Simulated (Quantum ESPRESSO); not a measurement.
# NbRu (P4/mmm) in Quantum ESPRESSO: equation of state

Aim: energy against volume of NbRu in PBE, for its equilibrium volume and stiffness.

Program: Quantum ESPRESSO 7.5. These are calculated values, not measurements. Logs are shortened: lines on timing, memory, paths and dates and some standing lists are left out, and cuts for length are marked.

**1. The structure**

The structure is tetragonal, space group P4/mmm (No. 123). The conventional cell has a = 3.000 Å, b = 3.000 Å, c = 3.380 Å, α = 90.00°, β = 90.00°, γ = 90.00°. Ru (site symmetry 4/mmm) has 8 Nb at 2.71 Å and 4 Ru at 3.00 Å as nearest neighbours. Nb (site symmetry 4/mmm) is surrounded by 8 Ru at 2.71 Å and 4 Nb at 3.00 Å.

**2. Single point, PBE, 14.30 Å³/atom**

Contents of pw.in:

```
&CONTROL
  calculation = 'scf'
  prefix = 'pwscf'
  outdir = './tmp'
  pseudo_dir = './pseudo'
  tprnfor = .true.
  tstress = .true.
  disk_io = 'nowf'
/
&SYSTEM
  ibrav = 0
  nat = 2
  ntyp = 2
  ecutwfc = 60
  ecutrho = 440
  nbnd = 22
  occupations = 'smearing'
  smearing = 'fd'
  degauss = 0.00367493
/
&ELECTRONS
  conv_thr = 4d-10
  electron_maxstep = 120
  mixing_beta = 0.5
/
ATOMIC_SPECIES
Ru   101.0700 Ru_ONCV_PBE-1.0.oncvpsp.upf
Nb    92.9064 Nb.pbe-spn-kjpaw_psl.0.3.0.UPF
CELL_PARAMETERS angstrom
   2.9387583261    0.0000000000    0.0000000000
   0.0000000000    2.9387583261    0.0000000000
   0.0000000000    0.0000000000    3.3110010475
ATOMIC_POSITIONS crystal
Ru     0.5000000000    0.5000000000    0.5000000000
Nb     0.0000000000    0.0000000000    0.0000000000
K_POINTS automatic
9 9 8 0 0 0
```

Potentials or basis: SSSP 1.3 efficiency PBE.

Started as:

```bash
> OMP_NUM_THREADS=1 pw.x -in pw.in > pw.out
```

pw.out:

```text
This program is part of the open-source Quantum ESPRESSO suite
     for quantum simulation of materials; please cite
         "P. Giannozzi et al., J. Phys.:Condens. Matter 21 395502 (2009);
         "P. Giannozzi et al., J. Phys.:Condens. Matter 29 465901 (2017);
         "P. Giannozzi et al., J. Chem. Phys. 152 154105 (2020);
     in publications or presentations arising from this work. More details at

     file Nb.pbe-spn-kjpaw_psl.0.3.0.UPF: wavefunction(s)  4S 4P renormalized
     Message from routine setup:
     using ibrav=0 with symmetry is DISCOURAGED, use correct ibrav instead

     G-vector sticks info
     --------------------
     sticks:   dense  smooth     PW     G-vecs:    dense   smooth      PW
     Sum        1085     593    177                30069    12175    2097

     Using Slab Decomposition

     bravais-lattice index     =            0
     lattice parameter (alat)  =       5.5534  a.u.
     unit-cell volume          =     192.9673 (a.u.)^3
     number of atoms/cell      =            2
     number of atomic types    =            2
     number of electrons       =        29.00
     number of Kohn-Sham states=           22
     kinetic-energy cutoff     =      60.0000  Ry
     charge density cutoff     =     440.0000  Ry
     scf convergence threshold =      4.0E-10
     mixing beta               =       0.5000
     number of iterations used =            8  plain     mixing
     Exchange-correlation= SLA  PW   PBX  PBC
                           (   1   4   3   4   0   0   0)

     celldm(1)=   5.553448  celldm(2)=   0.000000  celldm(3)=   0.000000
     celldm(4)=   0.000000  celldm(5)=   0.000000  celldm(6)=   0.000000

     crystal axes: (cart. coord. in units of alat)
               a(1) = (   1.000000   0.000000   0.000000 )
               a(2) = (   0.000000   1.000000   0.000000 )
               a(3) = (   0.000000   0.000000   1.126667 )

     reciprocal axes: (cart. coord. in units 2 pi/alat)
               b(1) = (  1.000000  0.000000  0.000000 )
               b(2) = (  0.000000  1.000000  0.000000 )
               b(3) = (  0.000000  0.000000  0.887574 )

     PseudoPot. # 1 for Ru read from file:
     Ru_ONCV_PBE-1.0.oncvpsp.upf
     Pseudo is Norm-conserving, Zval = 16.0
     Generated using ONCVPSP code by D. R. Hamann
     Using radial grid of 1458 points,  6 beta functions with:
                l(1) =   0
                l(2) =   0
                l(3) =   1
                l(4) =   1
                l(5) =   2
                l(6) =   2

     PseudoPot. # 2 for Nb read from file:
     Nb.pbe-spn-kjpaw_psl.0.3.0.UPF
     Pseudo is Projector augmented-wave + core cor, Zval = 13.0
     Generated using "atomic" code by A. Dal Corso  v.5.0.99 svn rev. 10869
     Shape of augmentation charge: PSQ
     Using radial grid of 1227 points,  6 beta functions with:
                l(1) =   0
                l(2) =   0
                l(3) =   1
                l(4) =   1
                l(5) =   2
                l(6) =   2
     Q(r) pseudized with 0 coefficients

     atomic species   valence    mass     pseudopotential
     Ru               16.00   101.07000     Ru( 1.00)
     Nb               13.00    92.90640     Nb( 1.00)

     16 Sym. Ops., with inversion, found

   Cartesian axes

     site n.     atom                  positions (alat units)
         1        Ru     tau(   1) = (   0.5000000   0.5000000   0.5633333  )
         2        Nb     tau(   2) = (   0.0000000   0.0000000   0.0000000  )

     number of k points=    75  Fermi-Dirac smearing, width (Ry)=  0.0037
                       cart. coord. in units 2pi/alat
        k(    1) = (   0.0000000   0.0000000   0.0000000), wk =   0.0030864
        k(    2) = (   0.0000000   0.0000000   0.1109467), wk =   0.0061728
        k(    3) = (   0.0000000   0.0000000   0.2218935), wk =   0.0061728
        k(    4) = (   0.0000000   0.0000000   0.3328402), wk =   0.0061728
        k(    5) = (   0.0000000   0.0000000  -0.4437870), wk =   0.0030864
        k(    6) = (   0.0000000   0.1111111   0.0000000), wk =   0.0123457
[... 67 lines left out ...]
        k(   74) = (   0.4444444   0.4444444   0.3328402), wk =   0.0246914
        k(   75) = (   0.4444444   0.4444444  -0.4437870), wk =   0.0123457

     Dense  grid:    30069 G-vectors     FFT dimensions: (  40,  40,  45)

     Smooth grid:    12175 G-vectors     FFT dimensions: (  27,  27,  32)

     Check: negative core charge=   -0.000002

     Initial potential from superposition of free atoms

     starting charge      28.9973, renormalised to      29.0000
     Starting wfcs are   20 randomized atomic wfcs +    2 random wfcs

     Self-consistent Calculation

     iteration #  1     ecut=    60.00 Ry     beta= 0.50
     Davidson diagonalization with overlap
     ethr =  1.00E-02,  avg # of iterations =  3.2

     total energy              =    -522.33314919 Ry
     estimated scf accuracy    <       0.97992597 Ry

     iteration #  2     ecut=    60.00 Ry     beta= 0.50
     Davidson diagonalization with overlap
     ethr =  3.38E-03,  avg # of iterations =  2.1

     total energy              =    -522.06180824 Ry
     estimated scf accuracy    <       6.05476662 Ry

     iteration #  3     ecut=    60.00 Ry     beta= 0.50
     Davidson diagonalization with overlap
     ethr =  3.38E-03,  avg # of iterations =  2.0

     total energy              =    -522.80005958 Ry
     estimated scf accuracy    <       0.06315766 Ry

     iteration #  4     ecut=    60.00 Ry     beta= 0.50
     Davidson diagonalization with overlap
     ethr =  2.18E-04,  avg # of iterations =  2.2

     total energy              =    -522.81199202 Ry
     estimated scf accuracy    <       0.02951082 Ry

     iteration #  5     ecut=    60.00 Ry     beta= 0.50
     Davidson diagonalization with overlap
     ethr =  1.02E-04,  avg # of iterations =  1.7

     total energy              =    -522.81706833 Ry
     estimated scf accuracy    <       0.00139933 Ry

     iteration #  6     ecut=    60.00 Ry     beta= 0.50
     Davidson diagonalization with overlap
     ethr =  4.83E-06,  avg # of iterations =  2.7

     total energy              =    -522.81715948 Ry
     estimated scf accuracy    <       0.00009236 Ry

     iteration #  7     ecut=    60.00 Ry     beta= 0.50
     Davidson diagonalization with overlap
     ethr =  3.18E-07,  avg # of iterations =  2.5

     total energy              =    -522.81717940 Ry
     estimated scf accuracy    <       0.00001183 Ry

     iteration #  8     ecut=    60.00 Ry     beta= 0.50
     Davidson diagonalization with overlap
     ethr =  4.08E-08,  avg # of iterations =  1.6

     total energy              =    -522.81718139 Ry
     estimated scf accuracy    <       0.00000191 Ry

     iteration #  9     ecut=    60.00 Ry     beta= 0.50
     Davidson diagonalization with overlap
     ethr =  6.58E-09,  avg # of iterations =  1.9

     total energy              =    -522.81718173 Ry
     estimated scf accuracy    <       0.00000002 Ry

     iteration # 10     ecut=    60.00 Ry     beta= 0.50
     Davidson diagonalization with overlap
     ethr =  5.69E-11,  avg # of iterations =  4.3

     total energy              =    -522.81718175 Ry
     estimated scf accuracy    <       0.00000001 Ry

     iteration # 11     ecut=    60.00 Ry     beta= 0.50
     Davidson diagonalization with overlap
     ethr =  3.96E-11,  avg # of iterations =  1.8

     End of self-consistent calculation

          k = 0.0000 0.0000 0.0000 (  1519 PWs)   bands (ev):

   -49.3334 -31.5924 -19.4070 -19.2760 -19.2760  -7.5674  -7.3273  -7.3273
    15.9282  17.1575  17.4508  21.0386  21.0386  22.1492  23.8606  25.4751
    27.7833  28.0012  28.0012  31.1076  34.3046  34.3046

          k = 0.0000 0.0000 0.1109 (  1515 PWs)   bands (ev):

   -49.3327 -31.5919 -19.4106 -19.2740 -19.2740  -7.6174  -7.3304  -7.3304
    16.2482  17.4066  17.6063  21.1080  21.1080  22.2386  23.4779  25.4245
    27.2903  27.2903  27.5976  30.3168  35.3508  35.3508

          k = 0.0000 0.0000 0.2219 (  1523 PWs)   bands (ev):

   -49.3309 -31.5907 -19.4191 -19.2693 -19.2693  -7.7365  -7.3378  -7.3378
    17.1240  18.0601  18.0627  21.3206  21.3206  22.4781  22.5254  25.1650
    25.9517  25.9517  27.1339  28.6812  37.6651  37.6651

          k = 0.0000 0.0000 0.3328 (  1512 PWs)   bands (ev):

   -49.3291 -31.5894 -19.4274 -19.2645 -19.2645  -7.8533  -7.3453  -7.3453
    18.2607  18.7499  18.8173  21.3917  21.6442  21.6442  22.7648  24.4814
    24.7840  24.7840  26.6335  27.3660  40.0544  40.3230

          k = 0.0000 0.0000-0.4438 (  1536 PWs)   bands (ev):

   -49.3283 -31.5890 -19.4308 -19.2626 -19.2626  -7.9011  -7.3484  -7.3484
    18.9111  19.1509  19.2812  20.6893  21.8482  21.8482  22.9043  23.9379
    24.2774  24.2774  26.4082  26.9304  39.2746  41.1468

          k = 0.0000 0.1111 0.0000 (  1511 PWs)   bands (ev):

   -49.3310 -31.5845 -19.4022 -19.3013 -19.2725  -7.5666  -7.4272  -7.3233
    16.2491  17.3564  17.7105  20.9745  21.1530  22.0585  23.9126  25.3011
    26.7810  27.0915  27.7704  32.6149  33.4447  35.3335

          k = 0.0000 0.1111 0.1109 (  1519 PWs)   bands (ev):

   -49.3303 -31.5836 -19.4075 -19.2999 -19.2706  -7.6150  -7.4260  -7.3255
    16.5420  17.5945  17.8651  21.0166  21.1052  22.2288  23.6318  25.2595
    26.1872  26.3906  27.9049  31.5971  34.5106  36.0769

          k = 0.0000 0.1111 0.2219 (  1516 PWs)   bands (ev):

   -49.3285 -31.5815 -19.4193 -19.2971 -19.2662  -7.7268  -7.4267  -7.3309
    17.3309  18.1493  18.3784  21.1118  21.1148  22.4866  22.9500  24.7601
    25.4092  25.4588  27.6068  29.6909  36.6034  37.9892
[... 373 lines left out ...]
          k = 0.4444 0.4444 0.0000 (  1530 PWs)   bands (ev):

   -49.2939 -31.4427 -19.4990 -19.4964 -19.3408  -7.9511  -7.9432  -7.4666
    17.3430  17.6150  18.5995  18.6901  23.6686  24.7282  25.8429  26.1303
    26.5056  28.0380  28.3798  28.7577  36.1482  36.3994

          k = 0.4444 0.4444 0.1109 (  1529 PWs)   bands (ev):

   -49.2933 -31.4397 -19.4954 -19.4934 -19.3517  -7.9586  -7.9525  -7.5060
    17.6201  17.8777  18.7120  18.8144  23.5278  24.3488  25.0443  25.3737
    26.5681  28.1166  29.2714  30.0859  35.8368  36.4564

          k = 0.4444 0.4444 0.2219 (  1516 PWs)   bands (ev):

   -49.2920 -31.4326 -19.4865 -19.4861 -19.3778  -7.9765  -7.9749  -7.6001
    18.3548  18.5527  19.0571  19.2345  22.8355  22.9740  24.5175  24.5797
    26.7358  28.0989  31.1909  32.0389  34.2309  36.3471

          k = 0.4444 0.4444 0.3328 (  1519 PWs)   bands (ev):

   -49.2906 -31.4255 -19.4788 -19.4777 -19.4038  -7.9973  -7.9942  -7.6930
    19.1424  19.4363  19.6446  19.9761  21.6607  21.6859  23.8148  24.3635
    26.9215  28.1276  32.8827  32.9782  33.9418  35.4429

          k = 0.4444 0.4444-0.4438 (  1520 PWs)   bands (ev):

   -49.2900 -31.4226 -19.4757 -19.4740 -19.4146  -8.0066  -8.0014  -7.7312
    19.6511  19.8064  20.2794  20.6021  20.8181  20.9174  23.2886  24.3268
    27.0060  28.1420  32.5088  33.9006  34.4685  35.1097

     the Fermi energy is    23.6374 ev

!    total energy              =    -522.81718175 Ry
     estimated scf accuracy    <          2.6E-10 Ry
     smearing contrib. (-TS)   =      -0.00165425 Ry
     internal energy E=F+TS    =    -522.81552750 Ry

     The total energy is F=E-TS. E is the sum of the following terms:
     one-electron contribution =     -41.15620325 Ry
     hartree contribution      =      42.20835974 Ry
     xc contribution           =     -49.02071411 Ry
     ewald contribution        =    -266.35016313 Ry
     one-center paw contrib.   =    -208.49680676 Ry

     convergence has been achieved in  11 iterations

     Forces acting on atoms (cartesian axes, Ry/au):

     atom    1 type  1   force =     0.00000000    0.00000000    0.00000000
     atom    2 type  2   force =     0.00000000    0.00000000    0.00000000

     Total force =     0.000000     Total SCF correction =     0.000000

     Computing stress (Cartesian axis) and pressure

          total   stress  (Ry/bohr**3)                   (kbar)     P=      328.82
   0.00227186   0.00000000   0.00000000          334.20        0.00        0.00
   0.00000000   0.00227186   0.00000000            0.00      334.20        0.00
   0.00000000   0.00000000   0.00216220            0.00        0.00      318.07

=------------------------------------------------------------------------------=
   JOB DONE.
=------------------------------------------------------------------------------=
```

It took 43 s on 1 thread of Arm Neoverse V1, shared host; peak memory 0.17 GiB.

What came out:

```yaml
Free_energy: -7113.2901 eV
Pressure: 32.9 GPa
Band_gap_on_the_k_mesh: none (metal or under the smearing width)
```

**3. Single point, PBE, 14.60 Å³/atom**

Edit pw.in of step 2 so:

```diff
@@ -29,5 +29,5 @@
 CELL_PARAMETERS angstrom
-   2.9387583261    0.0000000000    0.0000000000
-   0.0000000000    2.9387583261    0.0000000000
-   0.0000000000    0.0000000000    3.3110010475
+   2.9594544892    0.0000000000    0.0000000000
+   0.0000000000    2.9594544892    0.0000000000
+   0.0000000000    0.0000000000    3.3343187245
 ATOMIC_POSITIONS crystal
```

Potentials or basis: SSSP 1.3 efficiency PBE.

Started as:

```bash
> OMP_NUM_THREADS=1 pw.x -in pw.in > pw.out
```

Wall time 43 s (1 thread of Arm Neoverse V1, shared host); peak memory 0.17 GiB.

The run converged. Its results:

| Item | Value |
| --- | --- |
| Free energy | -7113.4014 eV |
| Pressure | 25.5 GPa |
| Band gap on the k mesh | none (metal or under the smearing width) |

**4. Single point, PBE, 14.91 Å³/atom**

Edit pw.in of step 3 so:

```diff
@@ -29,5 +29,5 @@
 CELL_PARAMETERS angstrom
-   2.9594544892    0.0000000000    0.0000000000
-   0.0000000000    2.9594544892    0.0000000000
-   0.0000000000    0.0000000000    3.3343187245
+   2.9798651651    0.0000000000    0.0000000000
+   0.0000000000    2.9798651651    0.0000000000
+   0.0000000000    0.0000000000    3.3573147527
 ATOMIC_POSITIONS crystal
```

Started as:

```bash
> OMP_NUM_THREADS=1 pw.x -in pw.in > pw.out
```

Run time: 42 s. Hardware: 1 thread of Arm Neoverse V1, shared host; peak memory 0.18 GiB.

It converged, with:

| Item | Value |
| --- | --- |
| Free energy | -7113.4860 eV |
| Pressure | 18.8 GPa |
| Band gap on the k mesh | none (metal or under the smearing width) |

**5. Single point, PBE, 15.21 Å³/atom**

Edit pw.in of step 4 so:

```diff
@@ -29,5 +29,5 @@
 CELL_PARAMETERS angstrom
-   2.9798651651    0.0000000000    0.0000000000
-   0.0000000000    2.9798651651    0.0000000000
-   0.0000000000    0.0000000000    3.3573147527
+   3.0000000000    0.0000000000    0.0000000000
+   0.0000000000    3.0000000000    0.0000000000
+   0.0000000000    0.0000000000    3.3800000000
 ATOMIC_POSITIONS crystal
```

Started as:

```bash
> OMP_NUM_THREADS=1 pw.x -in pw.in > pw.out
```

Wall time 48 s (1 thread of Arm Neoverse V1, shared host); peak memory 0.18 GiB.

The run converged. Its results:

```yaml
Free_energy: -7113.5466 eV
Pressure: 12.8 GPa
Band_gap_on_the_k_mesh: none (metal or under the smearing width)
```

**6. Single point, PBE, 15.51 Å³/atom**

Edit pw.in of step 5 so:

```diff
@@ -29,5 +29,5 @@
 CELL_PARAMETERS angstrom
-   3.0000000000    0.0000000000    0.0000000000
-   0.0000000000    3.0000000000    0.0000000000
-   0.0000000000    0.0000000000    3.3800000000
+   3.0198681287    0.0000000000    0.0000000000
+   0.0000000000    3.0198681287    0.0000000000
+   0.0000000000    0.0000000000    3.4023847583
 ATOMIC_POSITIONS crystal
```

Potentials or basis: SSSP 1.3 efficiency PBE.

Started as:

```bash
> OMP_NUM_THREADS=1 pw.x -in pw.in > pw.out
```

Wall time 48 s (1 thread of Arm Neoverse V1, shared host); peak memory 0.18 GiB.

The run converged. Its results:

```
Free energy            : -7113.5853 eV
Pressure               : 7.4 GPa
Band gap on the k mesh : none (metal or under the smearing width)
```

**7. Single point, PBE, 15.82 Å³/atom**

Edit pw.in of step 6 so:

```diff
@@ -29,5 +29,5 @@
 CELL_PARAMETERS angstrom
-   3.0198681287    0.0000000000    0.0000000000
-   0.0000000000    3.0198681287    0.0000000000
-   0.0000000000    0.0000000000    3.4023847583
+   3.0394782115    0.0000000000    0.0000000000
+   0.0000000000    3.0394782115    0.0000000000
+   0.0000000000    0.0000000000    3.4244787849
 ATOMIC_POSITIONS crystal
```

Started as:

```bash
> OMP_NUM_THREADS=1 pw.x -in pw.in > pw.out
```

Run time: 47 s. Hardware: 1 thread of Arm Neoverse V1, shared host; peak memory 0.19 GiB.

Results (log left out):

```
Free energy            : -7113.6044 eV
Pressure               : 2.4 GPa
Band gap on the k mesh : none (metal or under the smearing width)
```

**8. Single point, PBE, 16.12 Å³/atom**

Edit pw.in of step 7 so:

```diff
@@ -29,5 +29,5 @@
 CELL_PARAMETERS angstrom
-   3.0394782115    0.0000000000    0.0000000000
-   0.0000000000    3.0394782115    0.0000000000
-   0.0000000000    0.0000000000    3.4244787849
+   3.0588384673    0.0000000000    0.0000000000
+   0.0000000000    3.0588384673    0.0000000000
+   0.0000000000    0.0000000000    3.4462913398
 ATOMIC_POSITIONS crystal
```

Started as:

```bash
> OMP_NUM_THREADS=1 pw.x -in pw.in > pw.out
```

Wall time 52 s (1 thread of Arm Neoverse V1, shared host); peak memory 0.19 GiB.

The run converged. Its results:

```
Free energy            : -7113.6056 eV
Pressure               : -2.0 GPa
Band gap on the k mesh : none (metal or under the smearing width)
```

**9. Equation of state, PBE**

Potentials or basis: SSSP 1.3 efficiency PBE.

No new run: the results of the series are fitted here.

What came out:

- Equilibrium volume: 15.99 Å³/atom
- Bulk modulus at fixed shape and positions: 233 GPa
- Pressure derivative of the bulk modulus: 4.2

Energy against volume, from the lowest point:
```tsv
volume (Å³/atom)	energy (meV/atom)
14.297	157.73
14.602	102.09
14.906	59.77
15.210	29.50
15.514	10.12
15.818	0.60
16.123	0.00
```

Caveat: the cell was scaled at fixed shape and fractional positions, which overstates the stiffness of a crystal with free parameters, most of all of layers and chains.
